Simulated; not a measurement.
Crystal: Bi2S2O.

```
CELL_PARAMETERS angstrom
3.95410 0.00000 0.00000
0.00000 3.95410 0.00000
0.00000 0.00000 14.05058
ATOMIC_POSITIONS crystal
Bi 0.00000 0.50000 0.41091
Bi 0.50000 0.00000 0.58909
Bi 0.50000 0.00000 0.13350
Bi 0.00000 0.50000 0.86650
S 0.50000 0.00000 0.31251
S 0.00000 0.50000 0.68749
S 0.00000 0.50000 0.10569
S 0.50000 0.00000 0.89431
O 0.50000 0.50000 0.50000
O 0.00000 0.00000 0.50000
```

The cell comes from a database or a generator and needn't be the stable form of this composition.

A run of the program on this cell left the log below. Logs are shortened: lines on timing, memory, paths and dates and some standing lists are left out, and cuts for length are marked.

```text
Warning: RAYON_NUM_THREADS=4 ignored (pool sized by the plan → 4); use --threads N
scf.n_extra_bands = 25 over 48 filled bands (N_el = 96.0): the run solves 73 bands
Engine: dft, aarch64-unknown-linux-gnu
Pseudopotentials: kind: paw
Pseudopotential: Bi, paw, valence charge 15, recommended cutoff 420 eV (normal), Bi.paw
Pseudopotential: S, paw, valence charge 6, recommended cutoff 420 eV (normal), S.paw
[... 61 lines left out ...]
  atom   4  Bi     0.00000000     0.00000000    -0.01819506
  atom   5  S      0.00000000     0.00000000     0.09742714
  atom   6  S      0.00000000     0.00000000    -0.09742714
  atom   7  S      0.00000000     0.00000000    -0.02030933
  atom   8  S      0.00000000     0.00000000     0.02030933
  atom   9  O      0.00000000     0.00000000    -0.00000000
  atom  10  O      0.00000000     0.00000000     0.00000000
  max |Σ_I F_I| component: 2.02e-28 eV/Å
--- Stress (GPa, compression-positive) ---
       -3.652122       0.000000       0.000000
        0.000000      -3.652122       0.000000
        0.000000       0.000000      -3.072041
  P = ⅓ Tr σ = -3.4588 GPa (-34.588 kbar)
--- Band table (eV; the first three rows and the last of 20) ---
  k-point 0: bands = ["-14.4689", "-14.4680", "-14.4331", "-14.4324", "-14.4308", "-14.4274", "-14.3625", "-14.3625", "-14.3592", "-14.3592", "-14.3100", "-14.1449", "-14.1449", "-14.1391", "-14.1246", "-14.1072", "-14.0797", "-14.0783", "-14.0783", "-14.0523", "-10.5315", "-8.0514", "-5.7857", "-5.4459", "-3.9098", "-3.5568", "-1.5196", "-0.1475", "0.2645", "1.2056", "3.0427", "3.0427", "4.3220", "4.9577", "4.9577", "5.2998", "5.2998", "5.6379", "5.8290", "5.9697", "5.9697", "6.6729", "7.1298", "7.1298", "7.2691", "7.3314", "7.4939", "7.4939", "9.5737", "10.2916", "12.0276", "12.1903", "12.1903", "12.4349", "13.0118", "13.0843", "13.0843", "13.1632", "13.5024", "13.5024", "14.5718", "14.5718", "14.6044", "15.1324", "15.2696", "15.8900", "16.4319", "16.4319", "18.0980", "18.4711", "18.5060", "18.6989", "18.8253"]
  k-point 1: bands = ["-14.4689", "-14.4680", "-14.4331", "-14.4324", "-14.4308", "-14.4274", "-14.3625", "-14.3625", "-14.3592", "-14.3592", "-14.3100", "-14.1449", "-14.1449", "-14.1391", "-14.1246", "-14.1073", "-14.0797", "-14.0783", "-14.0783", "-14.0523", "-10.5315", "-8.0514", "-5.8004", "-5.4156", "-4.0223", "-3.4364", "-1.5321", "-0.3489", "0.6392", "1.0163", "3.0429", "3.0429", "4.2806", "4.9466", "4.9466", "5.3181", "5.3181", "5.8293", "5.8483", "5.9650", "5.9650", "6.5308", "7.1091", "7.1091", "7.1323", "7.3655", "7.5125", "7.5125", "9.6816", "10.4133", "11.9620", "12.2703", "12.2703", "12.4436", "12.6704", "12.8265", "12.8265", "13.1305", "13.7399", "13.7399", "14.5142", "14.5142", "14.8970", "14.9540", "15.6313", "16.3080", "16.4399", "16.4399", "17.2277", "18.0993", "18.6898", "18.7546", "18.7546"]
  k-point 2: bands = ["-14.4632", "-14.4624", "-14.4368", "-14.4362", "-14.4265", "-14.4234", "-14.3647", "-14.3621", "-14.3619", "-14.3592", "-14.3043", "-14.1442", "-14.1432", "-14.1304", "-14.1239", "-14.1046", "-14.0974", "-14.0936", "-14.0686", "-14.0544", "-10.3959", "-8.1409", "-5.6256", "-5.2924", "-3.7956", "-3.4993", "-1.7037", "-0.4461", "-0.1743", "0.7522", "3.0829", "3.1750", "4.1292", "5.0062", "5.1531", "5.4325", "5.4875", "5.8202", "5.8332", "5.9326", "6.0770", "6.3159", "7.0565", "7.2003", "7.2093", "7.3471", "7.5367", "7.5386", "10.2827", "10.6761", "11.6484", "11.8262", "11.9686", "12.0698", "12.3596", "12.4576", "12.9569", "13.1330", "13.2198", "14.0242", "14.1064", "14.1296", "15.0841", "15.4744", "15.6633", "15.9685", "16.3501", "16.5450", "17.7702", "17.8182", "18.4346", "18.9276", "18.9809"]
  k-point 19: bands = ["-14.4848", "-14.4848", "-14.4061", "-14.4060", "-14.3962", "-14.3960", "-14.3735", "-14.3735", "-14.3689", "-14.3687", "-14.3034", "-14.2961", "-14.1167", "-14.1137", "-14.0818", "-14.0795", "-14.0763", "-14.0747", "-14.0656", "-14.0617", "-8.9508", "-8.8054", "-3.7022", "-3.6247", "-3.2657", "-3.2478", "-2.4000", "-2.2567", "-1.1935", "-1.1707", "2.8236", "2.9363", "3.2984", "3.3741", "3.3884", "3.6141", "4.2631", "4.7845", "5.4798", "5.5708", "5.6147", "6.1213", "6.6390", "6.7187", "6.7676", "6.8366", "7.1334", "7.2203", "11.1361", "11.3686", "11.6906", "11.7962", "12.1618", "12.2624", "12.6424", "12.8340", "13.6260", "13.6365", "14.2221", "14.3682", "14.4910", "14.7882", "16.9453", "17.2865", "17.4151", "17.4361", "18.1536", "18.3952", "18.8441", "18.8804", "20.0149", "20.2451", "20.5892"]
```

**Question.** Write the input and the command behind it.

**Answer.** Band structure with LDA, no spin polarisation. The files as run (others can give the same):

input.yaml
```yaml
crystal:
  lattice:
    - [3.95410139, 0.0, 0.0]
    - [0.0, 3.95410139, 0.0]
    - [0.0, 0.0, 14.05057958]
  atoms:
    - { symbol: Bi, position: [0.0, 0.5, 0.41090686] }
    - { symbol: Bi, position: [0.5, 0.0, 0.58909314] }
    - { symbol: Bi, position: [0.5, 0.0, 0.13350417] }
    - { symbol: Bi, position: [0.0, 0.5, 0.86649583] }
    - { symbol: S, position: [0.5, 0.0, 0.31251248] }
    - { symbol: S, position: [0.0, 0.5, 0.68748752] }
    - { symbol: S, position: [0.0, 0.5, 0.10568659] }
    - { symbol: S, position: [0.5, 0.0, 0.89431341] }
    - { symbol: O, position: [0.5, 0.5, 0.5] }
    - { symbol: O, position: [0.0, 0.0, 0.5] }
hamiltonian:
  xc: lda
  pseudopotentials: { kind: paw }
kpoints:
  mp_grid: { grid: [7, 7, 2] }
  band_path:
    path:
      - [[0.0, 0.0, 0.0], [0.0, 0.5, 0.0], [0.5, 0.5, 0.0], [0.0, 0.0, 0.0], [0.0, 0.0, 0.5], [0.0, 0.5, 0.5], [0.5, 0.5, 0.5], [0.0, 0.0, 0.5]]
      - [[0.0, 0.5, 0.0], [0.0, 0.5, 0.5]]
      - [[0.5, 0.5, 0.0], [0.5, 0.5, 0.5]]
    npoints: 10
scf:
  occupations: { method: fermi_dirac, width: 0.05 }
  n_extra_bands: 25
output:
  forces: true
  stress: true
  eigenvalues: true
  fatbands: true
  write_density: true
  write_potential: true
  elf: true
  volumetric_format: npy
```

Potentials or basis: built-in PAW.
Launch:
```bash
$ dft run input.yaml --threads 4 --pin off --max-ram 11264MiB --backend cpu --events-out ev --progress --plain --runs-dir out
```

Caveat: the k mesh misses the band edges, so the gap on the mesh is wider than the one along the path; spin-orbit coupling is left out, which as a rule narrows the gap of such compounds by several tenths of an eV; the PAW data sets come from PBE, with cores solved anew for the run's functional, which leaves a small shift of forces and pressure.

Run time: the LDA band structure behind this (10 atoms in its input) needed 24 s on 4 threads of Arm Neoverse V2, with a peak memory of 1.1 GiB. The host was shared with other jobs. The program was a development build.
